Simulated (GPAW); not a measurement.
# ScSi (Cmcm) in GPAW: convergence with k mesh

Aim: find how far k mesh must go before the results for ScSi settle, at r2SCAN. This setting moves, with any that are tied to it; all else stays.

Program: GPAW 26.7.0. These are calculated values, not measurements. Logs are shortened: lines on timing, memory, paths and dates and some standing lists are left out, and cuts for length are marked. The log counts tension as positive stress, the text compression.

### Step 1. Starting point

Symmetry: Cmcm, No. 63, orthorhombic system. Conventional cell: a = 3.994 Å, b = 9.907 Å, c = 3.667 Å, α = 90.00°, β = 90.00°, γ = 90.00°. Sc (site symmetry m2m) has 7 Si at 2.77 to 2.95 Å as nearest neighbours. Si (site symmetry m2m) has 2 Si at 2.43 Å and 5 Sc at 2.77 to 2.78 Å as nearest neighbours.

The cell is a database's computed one.

### Step 2. With k mesh 2 × 2 × 2

run.py

```python
from ase.dft.bandgap import bandgap
from ase.io import read, write
from ase.units import GPa
from gpaw import GPAW, PW

atoms = read('ScSi.xyz')

calc = GPAW(mode=PW(600),
            xc='MGGA_X_R2SCAN+MGGA_C_R2SCAN',
            kpts={'size': (2, 2, 2), 'gamma': True},
            occupations={'name': 'fermi-dirac', 'width': 0.05},
            nbands=30,
            convergence={'density': 1e-05, 'energy': 1e-05},
            maxiter=100,
            txt='gpaw.txt')
atoms.calc = calc
energy = atoms.get_potential_energy()
forces = atoms.get_forces()
stress = atoms.get_stress()
calc.write('gs.gpw')
write('result.traj', atoms)
print(f'Energy: {energy:.6f} eV')
print('Forces (eV/A):')
print(forces.round(4))
print('Stress (GPa):', (stress / GPa).round(3))
print('Fermi level:', round(calc.get_fermi_level(), 4), 'eV')
print(f'Gap: {bandgap(calc)[0]:.4f} eV, direct: {bandgap(calc, direct=True)[0]:.4f} eV')
```

ScSi.xyz

```xyz
4
Lattice="1.9969585645 -4.9534918553 0.0000000000 1.9969585645 4.9534918553 0.0000000000 0.0000000000 0.0000000000 3.6674488900" Properties=species:S:1:pos:R:3 pbc="T T T"
Sc     1.9969585645     -3.5743700767      0.9168622225
Sc     1.9969585645      3.5743700767      2.7505866675
Si     1.9969585645     -0.7981456412      0.9168622225
Si     1.9969585645      0.7981456412      2.7505866675
```

Potentials or basis: GPAW PAW data sets (gpaw-data 1.2.1), pw.

The run is started by

```bash
OMP_NUM_THREADS=1 python run.py
```

gpaw.txt:

```text
__  _  _
 | _ |_)|_||  |
 |__||  | ||/\| - 26.7.0

Input parameters:
  mode=PW(ecut=600.0),
  convergence={'density': 1e-05, 'energy': 1e-05},
  kpts=MonkhorstPack(size=(2, 2, 2), gamma=True),
  maxiter=100,
  nbands=30,
  occupations=Occupations(name='fermi-dirac', width=0.05),
  xc=XC(name='MGGA_X_R2SCAN+MGGA_C_R2SCAN')

Diagonalizing LCAO Hamiltonian
Converting LCAO to pw mode

            Sc
          Si

         Si
       Sc

Atoms  # Å, Bohr magnetons
|   | symbol |        x |         y |        z |    initial magnetic moments |
|---|--------|----------|-----------|----------|-----------------------------|
| 0 |     Sc | 1.996959 | -3.574370 | 0.916862 | ( 0.0000,  0.0000,  0.0000) |
| 1 |     Sc | 1.996959 |  3.574370 | 2.750587 | ( 0.0000,  0.0000,  0.0000) |
| 2 |     Si | 1.996959 | -0.798146 | 0.916862 | ( 0.0000,  0.0000,  0.0000) |
| 3 |     Si | 1.996959 |  0.798146 | 2.750587 | ( 0.0000,  0.0000,  0.0000) |

Unit cell  # Å
| periodic |        x |         y |        z |  lengths |     angles |
|----------|----------|-----------|----------|----------|------------|
|      yes | 1.996959 | -4.953492 | 0.000000 | 5.340873 |  90.000000 |
|      yes | 1.996959 |  4.953492 | 0.000000 | 5.340873 |  90.000000 |
|      yes | 0.000000 |  0.000000 | 3.667449 | 3.667449 | 136.087173 |

Number of symmetries: 4
Symmetry operations  # r_c * U_cc + t_c -> r_c
|   | kind |            matrix            |
|---|------|------------------------------|
| 0 |  E   |  1, 0, 0,  0, 1, 0,  0, 0, 1 |
| 1 |  C2  |  0, 1, 0,  1, 0, 0,  0, 0,-1 |
| 2 |  σ   |  0,-1, 0, -1, 0, 0,  0, 0, 1 |
| 3 |  i   | -1, 0, 0,  0,-1, 0,  0, 0,-1 |

BZ-sampling:
  Number of BZ points: 8
  Number of IBZ points: 6

  Monkhorst-Pack size: [2, 2, 2]
  Monkhorst-Pack shift: [0.25, 0.25, 0.25]

K-points  # in reciprocal-cell coordinates
|   |                                coordinates |     weight |
|---|--------------------------------------------|------------|
| 0 | (  0.00000000,   0.00000000,   0.00000000) | 0.12500000 |
| 1 | (  0.00000000,   0.00000000,   0.50000000) | 0.12500000 |
| 2 | (  0.50000000,   0.00000000,   0.00000000) | 0.25000000 |
| 3 | (  0.50000000,   0.00000000,   0.50000000) | 0.25000000 |
| 4 | (  0.50000000,   0.50000000,   0.00000000) | 0.12500000 |
| 5 | (  0.50000000,   0.50000000,   0.50000000) | 0.12500000 |

Plane wave coefficients: 2432
Cutoff: 600.0 eV

Spin-components: 1 (collinear spins)
Bands:           30
Projectors:      22
Spin-degeneracy: 2
Datatype:        complex128

Parallelization:
  kpt:    1
  domain: 1
  band:   1

Density:
  Valence electrons: 30.0
  Components: 1
  Grid points: [32 32 21]
  Charge: 0.0  # |e|

Potential:
  Grid points: [32 32 21]

species:
  Sc:
    name:    Scandium
    Z:       21.0
    valence: 11
    core:    10
    charge:  0.0  # [|e|]
    compensation charges:
      type: gauss
      rc: 0.39  # [Å]
      lmax: 2
    cutoffs:
      filter: 2.14  # [Å]
      core: 1.08  # [Å]
    projectors
    | kind |    occ | energy [eV] | rcut [Å] |
    |------|--------|-------------|----------|
    |   3s |  2.000 |     -55.031 |    1.228 |
    |   4s |  2.000 |      -4.183 |    1.228 |
    |   3p |  6.000 |     -33.625 |    1.281 |
    |   4p |  0.000 |      -1.467 |    1.281 |
    |   3d |  1.000 |      -3.233 |    1.196 |
    |    d |        |      23.979 |    1.196 |

    Using partial waves for Sc as LCAO basis

  Si:
    name:    Silicon
    Z:       14.0
    valence: 4
    core:    10
    charge:  0.0  # [|e|]
    compensation charges:
      type: gauss
      rc: 0.33  # [Å]
      lmax: 2
    cutoffs:
      filter: 1.86  # [Å]
      core: 2.06  # [Å]
    projectors
    | kind |    occ | energy [eV] | rcut [Å] |
    |------|--------|-------------|----------|
    |   3s |  2.000 |     -10.812 |    1.058 |
    |   3p |  2.000 |      -4.081 |    1.058 |
    |    s |        |      16.399 |    1.058 |
    |    p |        |      23.130 |    1.058 |
    |    d |        |       0.000 |    1.058 |

    Using partial waves for Si as LCAO basis

Reference energy: -57350.454741  # eV

eigensolver:
  PPCG
  Converge bands: occupied
  niter=2

density mixing:
  MSR1-Mixer
  Pratt-step length: 0.05
  Maximum mixing coefficient: 0.75
  Old densities: 10
  SVD Regularization: 0.005
  Good broyden scale: 1.0
  Trust region scale: 1.0
  Backstep threshold: 4.0
  History deletion threshold: 6.0
  Fourier metric: weight=20.0, sigma=0.015

occupation numbers:
  Fermi-Dirac:
    width: 0.0500  # eV

poisson solver:
  ecut: 4800.0  # eV

xc functional:
  name: MGGA_X_R2SCAN+MGGA_C_R2SCAN with 2 nearest neighbor stencil

convergence criteria:
- Maximum integral of absolute [dens]ity change: 1e-05 electrons / valence electron
- Maximum [total energy] change in last 3 cyles: 1e-05 eV / valence electron
- Maximum integral of absolute [eigenst]ate change: 4e-08 eV^2 / valence electron
maximum number of iterations: 100

SCF iterations
|iter     | |      energy | eigst |  dens |
|---------|-|-------------|-------|-------|
|iter:   1| |  -45.691947 | +0.49 |       |
|iter:   2| |  -39.847464 | -0.82 | -1.26 |
|iter:   3| |  -41.814255 | -0.14 | -1.23 |
|iter:   4| |  -39.578599 | -0.69 | -0.95 |
|iter:   5| |  -39.627338 | -2.17 | -1.81 |
|iter:   6| |  -39.629424 | -3.19 | -2.34 |
|iter:   7| |  -39.629357 | -4.36 | -3.06 |
|iter:   8| |  -39.629337c| -5.30 | -3.37 |
|iter:   9| |  -39.629342c| -5.76 | -3.67 |
|iter:  10| |  -39.629343c| -6.97 | -4.20 |
|iter:  11| |  -39.629344c| -7.30 | -4.78 |
|iter:  12| |  -39.629344c| -7.78c| -5.49c|

Converged in 12 steps
Energy contributions relative to reference atoms: (reference = -57350.454741)

Energy contributions:
  Kinetic:           3.654559
  Coulomb:          -1.726134
  Zero:              0.353975
  External:          0.000000
  Xc:              -41.901589
  Entropy:          -0.020312
  Spinorbit:         0.000000
  ----------------------------
  Free energy:     -39.639501
  Extrapolated:    -39.629344

dipole moment: (-0.000005, 0.000000, -0.000005)  # |e|*Ang

Fermi level: 7.494
Eigenvalues  # (at kpt = [0.000, 0.000, 0.000])
| band index |      eig [eV] | occ [0-2] |
|------------|---------------|-----------|
|          0 |       -43.901 |     2.000 |
|        ... |               |           |
|          6 |       -21.458 |     2.000 |
|          7 |       -21.435 |     2.000 |
|          8 |        -4.066 |     2.000 |
|          9 |         1.236 |     2.000 |
|         10 |         4.022 |     2.000 |
|         11 |         5.065 |     2.000 |
[... 8 lines left out ...]
|         20 |        10.595 |     0.000 |
|         21 |        11.063 |     0.000 |
|        ... |               |           |
|         29 |        16.954 |     0.000 |

No gap
No difference between direct/indirect transitions

Forces  # eV/Ang
|       x |        y |        z |
|---------|----------|----------|
| 0.00000 | -0.64722 |  0.00002 |  # Sc   0
| 0.00000 |  0.64722 | -0.00002 |  # Sc   1
| 0.00000 |  0.54020 |  0.00000 |  # Si   2
| 0.00000 | -0.54020 | -0.00000 |  # Si   3

Stress tensor  # eV/Ang^3
|        x |        y |         z |
|----------|----------|-----------|
| 0.010846 | 0.000000 |  0.000000 |
| 0.000000 | 0.018625 |  0.000000 |
| 0.000000 | 0.000000 | -0.015716 |

# Writing to gs.gpw (mode='')
```

Wall time 34 s (1 thread of Arm Neoverse V1, shared host); peak memory 0.28 GiB.

Results:

```yaml
Free_energy: -39.6395 eV
Pressure: -0.7 GPa
Largest_force: 0.647 eV/Å
Band_gap_on_the_k_mesh: none (metal or under the smearing width)
```

### Step 3. With k mesh 3 × 3 × 3

Edit run.py of step 2 so:

```diff
@@ -9,3 +9,3 @@
             xc='MGGA_X_R2SCAN+MGGA_C_R2SCAN',
-            kpts={'size': (2, 2, 2), 'gamma': True},
+            kpts={'size': (3, 3, 3), 'gamma': True},
             occupations={'name': 'fermi-dirac', 'width': 0.05},
```

ScSi.xyz is that of step 2.

Potentials or basis: GPAW PAW data sets (gpaw-data 1.2.1), pw.

The run is started by

```bash
OMP_NUM_THREADS=1 python run.py
```

Wall time 53 s (1 thread of Arm Neoverse V1, shared host); peak memory 0.29 GiB.

What came out:

```
Free energy            : -39.7056 eV
Pressure               : -0.2 GPa
Largest force          : 0.200 eV/Å
Band gap on the k mesh : none (metal or under the smearing width)
```

### Step 4. With k mesh 4 × 4 × 4

Edit run.py of step 3 so:

```diff
@@ -9,3 +9,3 @@
             xc='MGGA_X_R2SCAN+MGGA_C_R2SCAN',
-            kpts={'size': (3, 3, 3), 'gamma': True},
+            kpts={'size': (4, 4, 4), 'gamma': True},
             occupations={'name': 'fermi-dirac', 'width': 0.05},
```

ScSi.xyz is that of step 3.

The run is started by

```bash
OMP_NUM_THREADS=1 python run.py
```

Wall time 2 min (1 thread of Arm Neoverse V1, shared host); peak memory 0.3 GiB.

It converged, with:

| Quantity | Value |
| --- | --- |
| Free energy | -39.7634 eV |
| Pressure | -0.1 GPa |
| Largest force | 0.135 eV/Å |
| Band gap on the k mesh | none (metal or under the smearing width) |

### Step 5. With k mesh 5 × 5 × 5

Edit run.py of step 4 so:

```diff
@@ -9,3 +9,3 @@
             xc='MGGA_X_R2SCAN+MGGA_C_R2SCAN',
-            kpts={'size': (4, 4, 4), 'gamma': True},
+            kpts={'size': (5, 5, 5), 'gamma': True},
             occupations={'name': 'fermi-dirac', 'width': 0.05},
```

ScSi.xyz is that of step 4.

The run is started by

```bash
OMP_NUM_THREADS=1 python run.py
```

Run time: 3.5 min. Hardware: 1 thread of Arm Neoverse V1, shared host; peak memory 0.33 GiB.

It converged, with:

* Free energy: -39.7333 eV
* Pressure: 0.0 GPa
* Largest force: 0.044 eV/Å
* Band gap on the k mesh: none (metal or under the smearing width)

### Step 6. With k mesh 6 × 6 × 6

Edit run.py of step 5 so:

```diff
@@ -9,3 +9,3 @@
             xc='MGGA_X_R2SCAN+MGGA_C_R2SCAN',
-            kpts={'size': (5, 5, 5), 'gamma': True},
+            kpts={'size': (6, 6, 6), 'gamma': True},
             occupations={'name': 'fermi-dirac', 'width': 0.05},
```

ScSi.xyz is that of step 5.

Potentials or basis: GPAW PAW data sets (gpaw-data 1.2.1), pw.

The run is started by

```bash
OMP_NUM_THREADS=1 python run.py
```

It took 6 min on 1 thread of Arm Neoverse V1, shared host; peak memory 0.38 GiB.

It converged, with:

* Free energy: -39.7170 eV
* Pressure: 0.0 GPa
* Largest force: 0.048 eV/Å
* Band gap on the k mesh: none (metal or under the smearing width)

### Step 7. With k mesh 7 × 7 × 7

Edit run.py of step 6 so:

```diff
@@ -9,3 +9,3 @@
             xc='MGGA_X_R2SCAN+MGGA_C_R2SCAN',
-            kpts={'size': (6, 6, 6), 'gamma': True},
+            kpts={'size': (7, 7, 7), 'gamma': True},
             occupations={'name': 'fermi-dirac', 'width': 0.05},
```

ScSi.xyz is that of step 6.

The run is started by

```bash
OMP_NUM_THREADS=1 python run.py
```

It took 8.8 min on 1 thread of Arm Neoverse V1, shared host; peak memory 0.43 GiB.

The run converged. Its results:

```yaml
Free_energy: -39.7268 eV
Pressure: 0.0 GPa
Largest_force: 0.029 eV/Å
Band_gap_on_the_k_mesh: none (metal or under the smearing width)
```

### Step 8. Result

| k mesh | energy less the tightest run, at zero smearing (meV/atom) | pressure (GPa) | largest force (eV/Å) | SCF cycles | CPU time (s) | peak memory (GiB) |
| --- | --- | --- | --- | --- | --- | --- |
| 2 × 2 × 2 | 21.97 | -0.73 | 0.647 | 12 | 34 | 0.28 |
| 3 × 3 × 3 | 5.70 | -0.19 | 0.200 | 12 | 53 | 0.29 |
| 4 × 4 × 4 | -10.04 | -0.08 | 0.135 | 12 | 120 | 0.3 |
| 5 × 5 × 5 | -2.21 | -0.02 | 0.044 | 13 | 210 | 0.33 |
| 6 × 6 × 6 | 3.15 | 0.01 | 0.048 | 13 | 360 | 0.38 |
| 7 × 7 × 7 | 0.00 | -0.03 | 0.029 | 13 | 530 | 0.43 |

Against the tightest run, the pressure stays within 0.1 GPa from 4 × 4 × 4 on. Not settled before the last step: the energy (to 1 meV/atom), the largest force (to 0.005 eV/Å). Meshes of other sizes hit other points, so gaps and Fermi surfaces needn't settle smoothly. The tightest run that finished is the yardstick and may itself not be fully converged.

Caveats: the PAW data sets were made with another functional, which shifts forces and pressure a little.
